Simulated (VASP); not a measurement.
A run of VASP 6.6.1 is set up as follows.

INCAR

```
SYSTEM = YN
PREC = Accurate
ENCUT = 520
EDIFF = 1E-6
ISMEAR = 0
SIGMA = 0.03
LREAL = .FALSE.
LASPH = .TRUE.
NELM = 100
ALGO = Normal
ISIF = 2
LWAVE = .FALSE.
LCHARG = .FALSE.
NBANDS = 15
```

File KPOINTS:

```
regular mesh
0
G
  12 12 12
  0 0 0
```

POSCAR

```
YN
1.0
    0.0000000000      2.2434200000      2.4385000000
    2.2434200000      0.0000000000      2.4385000000
    2.2434200000      2.2434200000      0.0000000000
Y N
1 1
Direct
    0.0000000000      0.0000000000      0.0000000000
    0.5000000000      0.5000000000      0.5000000000
```

Potentials or basis: VASP PAW LDA potentials, release 64 (Y_sv, N).

The run is started by

```console
$ cat potpaw_LDA.64/Y_sv/POTCAR potpaw_LDA.64/N/POTCAR > POTCAR
$ mpirun -np 1 vasp_std > vasp.out
```

Q: What does it give for the band gap on the k mesh?

A: None (metal or under the smearing width).

Q: Predict the pressure.

A: 35.2 GPa.

Stress tensor (GPa, compression positive):
```
48.64  0.00  0.00
 0.00 48.64  0.00
 0.00  0.00  8.21
```

Caveat: so large a pressure means that the cell lies far from this level's equilibrium, or that cutoff or potentials fall short.

The LDA single point behind this (2 atoms in its input) needed 62 s of wall time on one MPI rank of Intel Xeon Platinum 8488C (Sapphire Rapids). The host was shared with other jobs, which can slow a run.
